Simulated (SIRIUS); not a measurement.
A run of SIRIUS 7.12.0 is set up as follows.

Contents of sirius.json:

```json
{
  "control": {
    "processing_unit": "cpu",
    "verbosity": 2,
    "num_bands_to_print": 22,
    "print_forces": true,
    "print_stress": true
  },
  "parameters": {
    "electronic_structure_method": "pseudopotential",
    "xc_functionals": ["XC_GGA_X_PBE", "XC_GGA_C_PBE"],
    "gk_cutoff": 9.2,
    "pw_cutoff": 18.4,
    "ngridk": [8, 8, 8],
    "shiftk": [0, 0, 0],
    "smearing": "fermi_dirac",
    "smearing_width": 0.0018374661,
    "num_bands": 22,
    "num_mag_dims": 0,
    "num_dft_iter": 100,
    "energy_tol": 1e-08,
    "density_tol": 1e-06
  },
  "iterative_solver": {
    "type": "davidson",
    "min_tolerance": 1e-10
  },
  "mixer": {
    "type": "anderson",
    "beta": 0.7,
    "max_history": 8
  },
  "settings": {
    "tol_ne": 1e-10
  },
  "unit_cell": {
    "lattice_vectors": [
      [0.0, 5.341972295398, 5.341972295398],
      [5.341972295398, 0.0, 5.341972295398],
      [5.341972295398, 5.341972295398, 0.0]
    ],
    "atom_coordinate_units": "lattice",
    "atom_types": ["As", "Ga"],
    "atom_files": {
      "As": "As.json",
      "Ga": "Ga.json"
    },
    "atoms": {
      "As": [
        [0.757905, 0.739783, 0.759421]
      ],
      "Ga": [
        [0.009646, 0.00933, -0.020551]
      ]
    }
  }
}
```

Potentials or basis: PseudoDojo 0.4.1 PBE standard (scalar relativistic).

Launch:

```bash
$ upf_to_json As.upf
$ upf_to_json Ga.upf
$ OMP_NUM_THREADS=1 sirius.scf --input=sirius.json --output=out.json --task=0
```

Problem. Estimate the pressure.

Solution. 3.7 GPa.

Problem. Predict the band gap on the k mesh.

Solution. 0.20 eV.

Stress tensor (GPa, compression positive):
```
 3.79 -1.54  2.14
-1.54  3.58  0.48
 2.14  0.48  3.68
```

A k mesh can miss the band edges.

Timing: the PBE single point behind this (2 atoms in its input) took 3.7 min of wall time on one thread of Intel Xeon 6975P-C (Granite Rapids). The host was shared, so the time is rough.
